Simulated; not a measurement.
The system is TiO2.

```xyz
12
Lattice="4.8127 0.0000 0.0000 0.0000 4.8719 0.0000 -0.8629 0.0000 4.9666" Properties=species:S:1:pos:R:3 pbc="T T T"
Ti    1.1513    0.2573    1.0586
Ti    3.2300    2.6932    1.4247
Ti    2.7985    4.6146    3.9080
Ti    0.7198    2.1787    3.5419
O    -0.4276    0.8622    4.2293
O     3.9459    3.2981    3.2206
O     4.3774    4.0097    0.7373
O     0.0039    1.5738    1.7460
O     1.7406    3.6911    2.3183
O     2.6406    1.2552    0.1650
O     2.2092    1.1808    2.6483
O     1.3092    3.6167    4.8016
```

The cell comes from a database or a generator and needn't be the stable form of this composition.

Base run:

| Property | Result |
| --- | --- |
| Program | unnamed code |
| Functional | LDA |
| Potentials or basis | all-electron LAPW, scalar-relativistic |
| Cutoff | 408 eV (chosen from the basis error) |
| Basis error allowed | 0.002 eV/atom |
| k mesh | 6 × 6 × 6 |
| Occupations | fermi-dirac, width 0.05 eV |
| Spin | no spin polarisation |

Its results: band gap on the k mesh 2.21 eV, indirect (least direct gap 2.28 eV); pressure -10.4 GPa; largest force 0.169 eV/Å.

Q: The run is repeated on the same cell with these changes: functional from LDA to r2SCAN. What comes out?

A: Band gap on the k mesh 2.66 eV, indirect (least direct gap 2.72 eV); pressure -1.6 GPa; largest force 0.124 eV/Å.

r2SCAN gives the wider gap, since meta-GGAs in the generalised Kohn-Sham scheme recover part of the derivative discontinuity.

Wall times with 12 atoms in the input: r2SCAN band structure, 37 s; LDA band structure, 40 s. They ran on 8 threads of Intel Xeon 6975P-C (Granite Rapids). Launch command: `dft run input.yaml --threads 8 --pin off --max-ram 24576MiB --backend cpu --events-out ev --progress --plain --runs-dir out`. This isn't a like-for-like benchmark. The hosts were shared with other jobs. The program was a development build.
